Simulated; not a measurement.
# Charge transition levels of the Ni on the Si site in SiC, term by term

Theory: DFT PBE, scalar-relativistic, plane waves, PAW. Run with 420 eV cutoff, 2×2×2 k-mesh, shifted by half a step, Gaussian smearing of 0.01 eV, collinear spin.

Host crystal, relaxed:

```
Si C
1.0
     3.09194    0.00000    0.00000
    -1.54597    2.67770    0.00000
     0.00000    0.00000    5.07429
Si C
2 2
Direct
  0.33333 0.66667 0.49958
  0.66667 0.33333 0.99958
  0.33333 0.66667 0.87542
  0.66667 0.33333 0.37542
```

The Ni on the Si site was set at (0.333, 0.667, 0.500) of the host cell, in a supercell of 48 sites (504 Å³), relaxed at fixed cell in each charge q. The host's Kohn–Sham gap is 2.31 eV and its static dielectric constant 10.6 (mean). For each charge: the supercell's free energy over the neutral one with q electrons exchanged at the valence band top, F(q) − F(0) + qE_v; the image-charge term; and the term that aligns the potential far from the defect with the host's.

| q | F(q) − F(0) + qE_v (eV) | image charge (eV) | alignment (eV) |
| --- | --- | --- | --- |
| +1 | -0.553 | 0.243 | -0.016 |
| 0 | 0.000 | 0.000 | 0.000 |
| -1 | 0.627 | 0.243 | -0.119 |

Task: Add the terms and find the levels between neighbouring charges, ε(q/q′) = [A(q′) − A(q)]/(q − q′), with and without the two corrections.

Result: A(q): -0.327 eV for +1, 0.000 eV for 0, 0.751 eV for -1.
```tsv
level	corrected (eV over E_v)	uncorrected (eV)
(+1/0)	0.33	0.55
(0/-1)	0.75	0.63
```

As a check, a point charge in a simple cubic cell of this volume has q²αe²/(2εL) = 0.242 q² eV (e² = 14.40 eV Å, α = 2.837, L = 7.96 Å); the shape of the real cell and the anisotropy of ε can change it somewhat. The term grows as q², so it pushes donor levels down and acceptor levels up. The program doubts the alignment for q = +1, so levels beside it are uncertain by about that term.

Task: Which of these charges is lowest with the Fermi level at the valence band top, at mid-gap and at the conduction band bottom?

Result: The line A(q) + qE_F that lies lowest gives the charge: +1 at E_F = 0.00 eV, -1 at E_F = 1.15 eV, -1 at E_F = 2.31 eV. Charges beyond those computed could lie lower near the band edges.

Task: The neutral defect forms at 4.39 eV with atoms taken from and returned to the elements. What are the formation energies at those three Fermi levels, and what share of sites would hold the defect at 1200 K with E_F at mid-gap, if the host still stood at that temperature?

Result: E_f = E_f(0) + A(q) + qE_F = 4.07, 3.99, 2.84 eV. In the dilute limit the share is exp(−E_f/k_BT) = exp(−3.990/0.1034) = 1.7×10⁻¹⁷, leaving out degeneracy and vibrational entropy. Both elements stand at their elemental potentials, a limit that the host or competing compounds often put out of reach. The small cell and the narrow Kohn–Sham gap leave errors of tenths of an eV or more, which change the share by orders of magnitude.

Time and hardware: 7 of the runs behind this needed 1.4 to 53 s of wall time each (median 17 s), on 1 to 4 threads of AMD EPYC 9R14 (Zen 4), where recorded. For example: PBE single point, 2.6 s on 4 threads; PBE relaxation (3 runs), 45 to 53 s each on 4 threads. Launch command of the longest: `dft run input.yaml --threads 4 --pin off --max-ram 6144MiB --backend cpu --events-out ev --progress --plain --runs-dir out`. Each time covers all that its run computed. Some machines were shared with other jobs. The program was a development build.
